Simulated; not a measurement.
The system is TiAs.

```
As Ti
1.0
     3.68019    0.00000    0.00000
    -1.84009    3.18714    0.00000
     0.00000    0.00000    6.02367
As Ti
2 2
Direct
  0.33333 0.66667 0.25000
  0.66667 0.33333 0.75000
  0.00000 0.00000 0.00000
  0.00000 0.00000 0.50000
```

The cell is a database's computed one.

Base run:

```yaml
Program: an electronic-structure code
Functional: PBEsol
Potentials_or_basis: all-electron LAPW, scalar-relativistic
Cutoff: 244 eV (chosen from the basis error)
Basis_error_allowed: 0.002 eV/atom
k_mesh: 8 × 8 × 5
Occupations: fermi-dirac, width 0.05 eV
Spin: no spin polarisation
Hubbard_terms: Ti d U = 6 eV
```

Its results: band gap on the k mesh none (metal or under the smearing width); pressure 6.3 GPa.

Q: The run is repeated on the same cell with these changes: hubbard terms from Ti d U = 6 eV to Ti d U = 2 eV. What comes out?

A: Band gap on the k mesh none (metal or under the smearing width); pressure -1.6 GPa.

Caveats: U is the effective U less J, on atomic orbitals that reach past the spheres; U without spin polarisation on a metal has little footing; the U is typed as a test and isn't derived for this compound.

Time and hardware: of two timed runs behind this (inputs of 4 atoms), the shorter took 15 s of wall time and the longer 19 s, on 2 threads of Arm Neoverse V1. Launch command: `dft run input.yaml --threads 2 --pin off --max-ram 8192MiB --backend cpu --events-out ev --progress --plain --runs-dir out`. The hosts were shared with other jobs. The program was a development build.
